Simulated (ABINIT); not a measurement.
A run of ABINIT 10.8.3 (patched build) is set up as follows.

File run.abi:

```
# Pseudopotentials
pp_dirpath "./"
pseudos "Pd.GGA_PBE-JTH.xml, Mn.GGA_PBE-JTH.xml"

# Structure
acell 2.877 2.877 3.585 Angstrom
rprim
     1.0000000000     0.0000000000     0.0000000000
     0.0000000000     1.0000000000     0.0000000000
     0.0000000000     0.0000000000     1.0000000000
ntypat 2
znucl 46 25
natom 2
typat 1 2
xred
     0.5000000000     0.5000000000     0.5000000000
     0.0000000000     0.0000000000     0.0000000000

# Plane-wave basis
ecut 31.0
pawecutdg 53.0
pawxcdev 0

# k points
kptopt 1
ngkpt 7 7 6
nshiftk 1
shiftk 0.0 0.0 0.0

# Exchange and correlation
ixc 23

# Bands and occupations
nband 22
occopt 3
tsmear 0.05 eV

# Spin
nsppol 2
spinat
     0.0000000000     0.0000000000     0.0000000000
     0.0000000000     0.0000000000     4.0000000000

# SCF cycle
nstep 100
tolvrs 1.0e-9

# Output
iomode 3
prtwf 0
prtden 0
prteig 0
prtebands 0
enunit 1
```

Potentials or basis: JTH PAW PBE v2.0.

Launch:

```bash
$ abinit run.abi > log 2>&1
```

Task: What does it give for the pressure?

Result: -3.2 GPa.

Task: Estimate the net moment.

Result: 4.39 μB per cell.

Task: Predict the band gap on the k mesh.

Result: None (metal or under the smearing width).

Task: What does it give for the site moments?

Result: Pd +0.36; Mn +3.79 μB.

Stress tensor (GPa, compression positive):
```
-1.62  0.00  0.00
 0.00 -1.62  0.00
 0.00  0.00 -6.29
```

Caveat: the PAW data sets were made with another functional, which shifts forces and pressure a little.

Run time: the WC single point behind this (2 atoms in its input) took 3.5 min of wall time on one thread of Arm Neoverse V1. The host was shared with other jobs.
